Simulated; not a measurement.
## NiHg under pressure

Level of theory: DFT PBEsol, scalar-relativistic, plane waves, PAW. Settings: 420 eV cutoff, 14×14×14 k-mesh, Gaussian smearing of 0.10 eV, no spin polarisation.

Reference structure (relaxed):

```yaml
crystal:
  lattice:
    - [3.08822, 0.00000, 0.00000]
    - [0.00000, 3.08822, 0.00000]
    - [0.00000, 0.00000, 3.09037]
  atoms:
    - { symbol: Ni, position: [0.50000, 0.50000, 0.50000] }
    - { symbol: Hg, position: [0.00000, 0.00000, 0.00000] }
```

Cell and atoms are relaxed at each pressure within the symmetry of the start, at zero temperature, so transitions that lower the symmetry aren't seen. The k-mesh given is that at zero pressure and may differ at others. a, b and c are the lengths of the cell vectors above.

Spin–orbit coupling is left out, which can shift energies with elements as heavy as these.

```tsv
P (GPa)	V (Å³/atom)	V/V0	a (Å)	b (Å)	c (Å)
-1	14.84	1.007	3.095	3.095	3.097
0	14.74	1.000	3.088	3.088	3.090
1	14.64	0.994	3.082	3.082	3.083
4	14.38	0.976	3.063	3.063	3.065
12	13.79	0.935	3.021	3.021	3.022
25	13.07	0.887	2.967	2.967	2.968
50	12.10	0.821	2.893	2.893	2.893
90	11.10	0.754	2.811	2.811	2.811
```

Question: What bulk modulus and pressure derivative fit these points?

Answer: A third-order Birch–Murnaghan fit gives B0 = 152 GPa and B0' = 5.2.

Run times: 8 of the runs behind this (inputs of 2 atoms) needed 30 to 40 s of wall time each (median 35 s), on one thread (processor not recorded). Among them: PBEsol cell relaxation, 40 s. Launch command: `dft run input.yaml --threads 1 --pin off --max-ram 1331MiB --backend cpu --events-out ev --progress --plain --runs-dir out`. The program was a development build.
